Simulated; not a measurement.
Does InGaAs2 in P-4m2 form from GaAs and InAs?

Plane-wave DFT with scalar-relativistic PAW potentials, cutoff 500 eV, Γ-centred meshes chosen by cell and gap, Gaussian smearing with energies taken to zero width. Every cell was relaxed (cell and atoms) in a run of its own, within the symmetry of its start. Functional: r2SCAN.

The ternary relaxed to P-4m2, 4 atoms in the computed cell, a = 4.153 Å, c = 5.922 Å; sites (symmetry × multiplicity) In -4m2 × 1, Ga -4m2 × 1, As 2mm. × 2.

Total energies hold large constants for each element; a whole number of eV per atom of each element is taken off below, which cancels in a balanced reaction.

```csv
compound,lowest structure computed,structures tried,V (Å³/atom),gap on mesh (eV),"E (eV per formula unit, common shift removed)"
InGaAs2,P-4m2,2,25.54,0.30,-0.8390
GaAs,F-43m,3,22.74,0.96,-0.7544
InAs,F-43m,4,28.47,0.09,-0.1789
```

**Question.** Balance the reaction and work out its energy at 0 K.

**Answer.** The balance is GaAs + InAs → InGaAs2. ΔE = 0.094 eV per formula unit, 24 meV/atom, and the volume changes by -0.3 %. This form of the ternary lies above these binaries, so at 0 K it is at best metastable, by at least this much: a few tens of meV per atom are within reach of entropy at synthesis temperatures (k_BT is 86 meV at 1000 K), though mixing entropy favours a disordered solid solution, not this ordered cell. Against the elements it is bound by 0.40 eV/atom, 17 times the size of this reaction energy: the binaries together are bound more strongly still, and stability is decided by the small difference. A lower form of a binary that wasn't tried would raise the value, and a lower form of the ternary would lower it.

Run times: 6 timed runs behind this took 3.3 s to 2.1 min of wall time each (median 47 s), on 1 to 8 threads of various AMD EPYC, Arm Neoverse and Intel Xeon processors (where recorded). Launch command of the longest: `dft run input.yaml --threads 2 --pin off --max-ram 5120MiB --backend cpu --events-out ev --progress --plain --runs-dir out`. Some hosts were shared with other jobs. The program was a development build.
